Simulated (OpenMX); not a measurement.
Crystal: SrMn2P2.

```
Sr Mn P
1.0
     3.85173    0.00000    0.00000
    -1.92586    3.33569    0.00000
     0.00000    0.00000    7.12575
Sr Mn P
1 2 2
Direct
  0.00000 0.00000 0.00000
  0.33333 0.66667 0.61223
  0.66667 0.33333 0.38777
  0.33333 0.66667 0.29406
  0.66667 0.33333 0.70594
```

The cell is a database's computed one.

| Quantity | Value |
| --- | --- |
| Program | OpenMX 3.8.5 |
| Task | single point |
| Functional | PBE |
| Potentials or basis | OpenMX 2013 PBE set, Sr10.0-s3p2d2, Mn6.0-s3p2d2, P7.0-s2p2d1f1, grid cutoff 400 Ry |
| k mesh | 9 × 9 × 5 |
| Occupations | fermi-dirac, width 0.05 eV |
| Spin | collinear spin, ferromagnetic start |
| Starting moments | [0.0, 4.0, 4.0, 0.0, 0.0] μB |

On this cell: pressure 1.2 GPa; largest force 0.320 eV/Å; net moment 4.25 μB per cell; site moments Sr +0.01; Mn +2.31; P -0.19 μB; band gap on the k mesh none (metal or under the smearing width).

The same run follows on a disturbed copy (atoms moved at random, drawn with an rms of 0.05 Å):

```xyz
5
Lattice="3.8517 0.0000 0.0000 -1.9259 3.3357 0.0000 0.0000 0.0000 7.1257" Properties=species:S:1:pos:R:3 pbc="T T T"
Sr    0.0227   -0.0391   -0.0123
Mn    0.0222    2.2745    4.3301
Mn    1.9634    1.1100    2.7923
P    -0.0217    2.2526    2.1033
P     1.8985    1.1399    5.0130
```

What does the disturbed cell give?

The energy (extrapolated to zero smearing) moves by +17.9 meV/atom; pressure 2.0 GPa; largest force 1.024 eV/Å; net moment 4.13 μB per cell; site moments Sr +0.00; Mn +2.25, +2.26; P -0.19 μB; band gap on the k mesh none (metal or under the smearing width).

Forces in eV/Å, atoms in the order of the input:
```
Sr  -0.135  0.259  0.032
Mn  -0.417 -0.302  0.768
Mn  -0.497  0.305 -0.842
P    0.558 -0.307 -0.637
P    0.505  0.041  0.667
```

Caveats: the basis of atomic orbitals isn't converged, which shifts pressures, moduli and gaps; only a ferromagnetic start was run, and an antiferromagnetic order may lie lower in energy.

Timing: of two timed runs behind this (PBE single point; inputs of 5 atoms), the shorter took 14 min of wall time and the longer 15 min, on one thread of Arm Neoverse V2. Launch command: `openmx SrMn2P2.dat -nt 1 > SrMn2P2.std`. The hosts were shared, so the times are rough.
